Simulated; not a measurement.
## Al$_{2}$Ru: a faulty run and its cure

Intended: Al$_{2}$Ru, PBEsol, plane waves and PAW. The input:

```yaml
crystal:
  lattice:
    - [-1.56042162, 1.56042162, 4.22180559]
    - [1.56042162, -1.56042162, 4.22180559]
    - [1.56042162, 1.56042162, -4.22180559]
  atoms:
    - { symbol: Al, position: [0.65920219, 0.65920219, 0.0] }
    - { symbol: Al, position: [0.34079781, 0.34079781, 0.0] }
    - { symbol: Ru, position: [0.0, 0.0, 0.0] }
basis:
  ecutwfc: 420
kpoints:
  mp_grid: { grid: [18, 18, 18] }
hamiltonian:
  xc: pbesol
scf:
  occupations: { method: gaussian, width: 0.1 }
  n_extra_bands: 0
output:
  forces: true
  stress: true
  eigenvalues: true
```

Command:

```bash
dft run input.yaml --threads 1 --pin off --max-ram 2560MiB --backend cpu --events-out ev --progress --plain --runs-dir out
```

From the log:

```text
Error: inconsistent input (scf.n_extra_bands, scf.occupations.method): n_bands = 11 leaves no empty band above the 11 bands per channel that the deck's 22 electrons occupy, and the occupations search for the Fermi level (a smearing at a finite width, or tetrahedra): a level found among occupied bands alone can fill a metal as an insulator …
```

Task: What is the cause?
A. Plain mixing at a large step in a long cell
B. Cartesian positions typed as fractional ones
C. Fixed occupations on a metal
D. No spin polarisation on a magnet
E. No empty bands beside a smearing

Result: E. A smearing spreads electrons over states above the Fermi level, and these must be among the bands solved. The cure is more bands.

The change to the input:

```diff
 scf:
-  n_extra_bands: 0
```

The mended run converges, with a pressure of -0.43 GPa, a largest force of 0.049 eV/Å, no gap.

The mended run took 22 s on 1 thread of Arm Neoverse V1, with other jobs on the host, peak memory 0.49 GiB.